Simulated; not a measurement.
Hf:

```
CELL_PARAMETERS angstrom
3.19670 0.00000 0.00000
-1.59835 2.76842 0.00000
0.00000 0.00000 5.05780
ATOMIC_POSITIONS crystal
Hf 0.66667 0.33333 0.75000
Hf 0.33333 0.66667 0.25000
```

| Item | Value |
| --- | --- |
| Program | unnamed code |
| Task | relaxation of cell and atoms |
| Functional | RPBE |
| Dispersion | D3(BJ) |
| Potentials or basis | built-in PAW |
| Cutoff | 420 eV (not typed: the program's choice for these potentials) |
| k mesh | 10 × 10 × 5 |
| Occupations | fermi-dirac, width 0.05 eV |
| Spin | no spin polarisation |

At the start: volume 22.38 Å³/atom.

**Question.** How do energy, volume and symmetry change on relaxing?

**Answer.** It ends after 6 steps and the volume is 18.10 Å³/atom (-19.1 %); space group P6_3/mmc (No. 194, to 0.05 Å).

The path:
| step | energy change (eV) | largest force (eV/Å) | volume (Å³) |
| --- | --- | --- | --- |
| 1 | 0.0000 | 0.0000 | 44.76 |
| 2 | -0.6756 | 0.0000 | 38.59 |
| 3 | -0.7433 | 0.0000 | 35.61 |
| 4 | -0.7479 | 0.0000 | 36.24 |
| 5 | -0.7480 | 0.0000 | 36.21 |
| 6 | -0.7457 | 0.0000 | 36.21 |

Final structure:
```
Hf
1.0
     2.96706    0.00000    0.00000
    -1.48353    2.56955    0.00000
     0.00000    0.00000    4.74937
Hf
2
Direct
  0.66667 0.33333 0.75000
  0.33333 0.66667 0.25000
```

Caveat: the volume moved by over 15 %; the plane-wave basis is chosen anew once the cell has moved, so the energies of steps on either side of that aren't comparable; the volume moved by -19 % from the deposited cell, more than functionals usually miss; pairwise dispersion overbinds metals, which lowers pressure and volume; the PAW data sets come from PBE, with cores solved anew for the run's functional, which leaves a small shift of forces and pressure.

Time and hardware: the RPBE+D3(BJ) cell relaxation behind this (2 atoms in its input) took 20 s of wall time on 2 threads of Intel Xeon at 2.5 GHz (Skylake/Cascade Lake), with a peak memory of 0.41 GiB. Launch command: `dft run input.yaml --threads 2 --pin off --max-ram 5632MiB --backend cpu --events-out ev --progress --plain --runs-dir out`. The host was shared with other jobs. The program was a development build.
